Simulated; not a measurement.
## SrPd₅: enthalpy against pressure

SrPd₅, P6/mmm, a = 5.363 Å, c = 4.354 Å. The structure is a COD entry; whether it is the stable form wasn't checked. The program: PBEsol, PAW, 420 eV, Γ-centred 12×12×8 mesh on 6 atoms, Gaussian smearing 0.10 eV; no spin polarisation. Cell and atoms are relaxed at each pressure, and no other structure is tried, so the rows at high pressure may lie past a change of phase. y is the enthalpy over the state at zero pressure; there V0 = 18.073 Å³/atom. The pressures are the targets, met within 0.03 GPa.

```
P (GPa) y (eV/atom)
   -3.0      -0.3425
    0.0       0.0000
    3.0       0.3346
    8.0       0.8773
   15.0            ?
   30.0       3.1033
   60.0       5.8610
```

Q: Fit y = c1 P + c2 P² + c3 P³ to the other rows, say what c1 and c2 mean, and predict the missing value.

A: Least squares on the rows shown. y = 0.11256 P − 0.00036027 P² + 1.8719×10⁻⁶ P³. Since dH/dP = V, c1 is V0: 0.11256 eV/GPa × 160.2 = 18.032 Å³ against 18.073; c2 = −V0/(2B0) gives B0 = 156 GPa, where a Birch–Murnaghan fit to the volumes of the same runs (not shown) gives 128 GPa: a cubic over this range folds the higher terms into c2. At P = 15.0 the fit asked for gives 1.6137 eV/atom. The run gave 1.6108 eV/atom, so the fit is 0.0029 eV/atom too high, 0.047 % of the span of the series, against an rms of 0.0008 eV/atom on the fitted rows. With a term in P⁴ added, a fit to the same known rows predicts 1.6101 eV/atom, so most of the miss is curvature that the known rows already hold.

The mesh isn't the same in all rows (12×12×8, 12×12×10).

Run times: 7 of the runs behind this (inputs of 6 atoms) took 1.8 to 2.8 min of wall time each (median 2 min), on one thread of Intel Xeon Platinum 8124M (Skylake/Cascade Lake) or Intel Xeon Platinum 8259CL (Skylake/Cascade Lake). For example: PBEsol cell relaxation, 2.8 min. Launch command: `dft run input.yaml --threads 1 --pin off --max-ram 2560MiB --backend cpu --events-out ev --progress --plain --runs-dir out`. The hosts were shared with other jobs. The program was a development build.
